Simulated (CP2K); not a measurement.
CrCuO2:

```xyz
4
Lattice="5.9529 0.0000 0.0000 5.2103 2.8792 0.0000 5.2103 1.3438 2.5463" Properties=species:S:1:pos:R:3 pbc="T T T"
Cu    0.0000    0.0000    0.0000
Cr    8.1868    2.1115    1.2732
O    14.6065    3.7673    2.2715
O     1.7670    0.4557    0.2748
```

Program: CP2K 2026.2. Alike in all runs: task single point; potentials or basis GTH_POTENTIALS Cu GTH-PBE-q11, Cr GTH-PBE-q14; POTENTIAL_UZH O GTH-PBE-q6; TZVP-MOLOPT-SR-GTH, TZVP-MOLOPT-PBE-GTH basis; spin collinear, ferromagnetic start; cell as given; k mesh 10 × 10 × 10; smearing fermi-dirac 0.05 eV.

**Question.** Order these runs on this cell by their pressure, lowest first.
A. level PBE
B. level PBEsol
C. level RPBE
D. level LDA

**Answer.** D (-6.4 GPa), B (-1.3 GPa), A (5.8 GPa), C (10.3 GPa).

Caveats: the basis of atomic orbitals isn't converged, which shifts pressures, moduli and gaps; only a ferromagnetic start was run, and an antiferromagnetic order may lie lower in energy; the potentials were made for another functional, which shifts forces and pressure (some runs).

Wall-clock times with 4 atoms in the input: LDA single point, 9 min; PBEsol single point, 9.2 min; PBE single point, 9.2 min; RPBE single point, 9.3 min. They ran on one thread of Arm Neoverse V2. The times give a sense of scale, and aren't a controlled comparison. The hosts were shared with other jobs, which can slow a run.
